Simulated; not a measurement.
ThAs: a sweep of one setting

```
CELL_PARAMETERS angstrom
0.00000 2.98600 2.98600
2.98600 0.00000 2.98600
2.98600 2.98600 0.00000
ATOMIC_POSITIONS crystal
Th 0.00000 0.00000 0.00000
As 0.50000 0.50000 0.50000
```

Atom numbers follow the list: Th1, As2.

The conventional cell has a = 5.972 Å, b = 5.972 Å, c = 5.972 Å, α = 90.00°, β = 90.00°, γ = 90.00°. Th (atom 1) is surrounded by 6 As at 2.99 Å. As (atom 2) is surrounded by 6 Th at 2.99 Å.

The cell is COD entry 9008741, as deposited and not checked against the literature; nothing was relaxed.

Spin–orbit coupling is left out, though it moves levels of the heavy atoms by tenths of an eV or more.

Level of theory: DFT, PBE, all-electron LAPW, scalar-relativistic.

Sampling and basis: a Γ-centred 11×11×11 k mesh, Fermi–Dirac smearing of 0.08 eV, basis error target 1 meV/atom, no spin polarisation. One setting is then changed at a time.

| LAPW cutoff (eV) | free energy less the base's (meV/atom) | P (GPa) |
| --- | --- | --- |
| 189 (base) | 0.0 | 2.10 |
| 90 | 56.7 | 2.51 |
| 180 | 0.2 | 2.10 |
| 220 | -0.3 | 2.10 |
| 500 | -0.4 | 2.10 |

Run times: 5 timed runs behind this (inputs of 2 atoms) needed 12 to 81 s of wall time each (median 18 s), on one thread (processor not recorded). The program was a development build.
